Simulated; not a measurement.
Input for the program (plane-wave DFT, PAW):

```yaml
crystal:
  lattice:
    - [3.6776285248, -4.1239042853, 0.0035238033]
    - [3.6776285248, 4.1239042853, 0.0035238033]
    - [-1.101642885, 0.0, 2.9634194788]
  atoms:
    - { symbol: Li, position: [0.6535677988, 0.3464322012, 0.5] }
    - { symbol: Li, position: [0.3464322012, 0.6535677988, 0.5] }
    - { symbol: H, position: [0.2632084913, 0.2632084913, 0.6765323493] }
    - { symbol: H, position: [0.7367915087, 0.7367915087, 0.3234676507] }
    - { symbol: O, position: [0.2839974066, 0.2839974066, 0.3884504783] }
    - { symbol: O, position: [0.7160025934, 0.7160025934, 0.6115495217] }
basis:
  ecutwfc: 420
kpoints:
  mp_grid: { grid: [4, 4, 6] }
hamiltonian:
  xc: pbe
  dispersion: d3bj
scf:
  occupations: { method: gaussian, width: 0.02 }
output:
  forces: true
  stress: true
  eigenvalues: true
```

Launched with
```bash
dft run input.yaml --threads 2 --pin off --max-ram 5120MiB --backend cpu --events-out ev --progress --plain --runs-dir out
```

Theory: DFT PBE+D3(BJ), scalar-relativistic, plane waves, PAW.

Abridged output (iterations and final results):

```
SCF iter   1: F=—  HF=-1578.513190 eV  |F-HF|=—  |Δ(HF+E_count)|=         —  Δρ=4.05e-3  dr2=1.96e-2  ethr=1.77e-3  ⟨swp⟩=5.8  Hψ=2901  notcnv=0  defer=2
SCF iter   2: F=—  HF=-1578.509593 eV  |F-HF|=—  |Δ(HF+E_count)|=   3.60e-3  Δρ=3.68e-3  dr2=7.97e-3  ethr=9.79e-5  ⟨swp⟩=2.1  Hψ=1181  notcnv=0  defer=52
SCF iter   3: F=—  HF=-1578.507750 eV  |F-HF|=—  |Δ(HF+E_count)|=   1.84e-3  Δρ=7.22e-4  dr2=4.51e-4  ethr=3.98e-5  ⟨swp⟩=2.0  Hψ=850  notcnv=0  defer=18
automatic band count: iteration 3 solves 15 bands in place of 16: the levels show a gap, and the empty bands left out lie too high to hold charge; the band table lists the bands solved (type scf.n_extra_bands for more)
SCF iter   4: F=—  HF=-1578.507504 eV  |F-HF|=—  |Δ(HF+E_count)|=   2.46e-4  Δρ=1.56e-4  dr2=1.05e-5  ethr=2.26e-6  ⟨swp⟩=2.1  Hψ=828  notcnv=0  defer=18
SCF iter   5: F=—  HF=-1578.507352 eV  |F-HF|=—  |Δ(HF+E_count)|=   1.52e-4  Δρ=2.39e-5  dr2=2.63e-7  ethr=5.26e-8  ⟨swp⟩=2.2  Hψ=812  notcnv=0  defer=18
SCF iter   6: F=-1578.507353 eV  HF=-1578.507353 eV  |F-HF|=2.83e-8  |Δ(HF+E_count)|=   9.00e-7  Δρ=4.07e-6  dr2=8.05e-9  ethr=5.00e-10  ⟨swp⟩=7.7  Hψ=2327  notcnv=0
SCF 1 converged in 6 iterations: F = -1578.507353 eV  dr2 = 8.05e-9
SCF converged after 6 iterations
Free energy (F): -1578.507353 eV
Harris-Foulkes:  -1578.507353 eV  (|F-HF|=2.83e-8)
Internal energy: -1578.507353 eV  (E = F + TS)
E sigma→0 (E₀):  -1578.507353 eV
Fermi energy:    -0.286285 eV
--- Per-component energies (eV) ---
  E_band       = -297.786265
  E_kinetic    = 419.971442
  E_local      = -1544.872305  (includes V_loc(G=0)·N_el)
  E_nonlocal   = 32.986615
  E_hartree    = 565.401524
  E_xc         = -186.601587
  E_vxc        = -238.380756  (∫ρ·V_xc dr)
  E_paw        = -359.362306  (= ΣΔE_a)
  E_vpaw       = -98.295947  (= ΣTr[D̂ρ^β])
  E_aug_tail   = 0.002483  (compensation charges beyond the density's cutoff)
  E_ewald      = -505.633752
  E_disp       = -0.399466  (pairwise vdW)
  E_smearing   =  0.000000  (= −TS)
--- Forces (eV/Å), atoms counted from 1 ---
  atom   1  Li     0.00000000     0.55054521     0.00000000
  atom   2  Li     0.00000000    -0.55054521     0.00000000
  atom   3  H     -0.48265214     0.00000000    -0.06504903
  atom   4  H      0.48265214     0.00000000     0.06504903
  atom   5  O      0.88752263     0.00000000     0.41182551
  atom   6  O     -0.88752263     0.00000000    -0.41182551
--- Stress (GPa, compression-positive) ---
       -3.201283       0.000000      -1.654496
        0.000000      -7.764732       0.000000
       -1.654493       0.000000      -1.258813
  P = ⅓ Tr σ = -4.0749 GPa (-40.749 kbar)
--- Band table (eV; the first three rows and the last of 34) ---
  k-point 0: bands = ["-45.9774", "-45.9539", "-18.5278", "-18.3987", "-4.8125", "-4.6233", "-2.8262", "-2.7978", "-2.2598", "-1.6698", "1.0434", "4.5024", "6.3228", "6.3633", "6.6756"]
  k-point 1: bands = ["-45.9763", "-45.9530", "-18.4487", "-18.3321", "-5.2566", "-5.1961", "-2.7189", "-2.7162", "-2.1717", "-1.7476", "1.6815", "4.6466", "6.6936", "6.7202", "7.4112"]
  k-point 2: bands = ["-45.9743", "-45.9512", "-18.2822", "-18.1935", "-6.1767", "-6.0908", "-2.4801", "-2.4423", "-1.9938", "-1.7799", "3.0148", "4.9372", "5.9665", "6.7656", "8.5358"]
  k-point 33: bands = ["-45.9732", "-45.9504", "-18.1846", "-18.1345", "-6.5370", "-6.5179", "-2.2765", "-2.1552", "-2.0456", "-1.6905", "3.7192", "3.9948", "5.8156", "6.6228", "7.8764"]
```

Self-consistency was reached.

Time: 1 s on 2 threads of AMD EPYC 7B13 (Zen 3) (shared host), peak memory 0.4 GiB.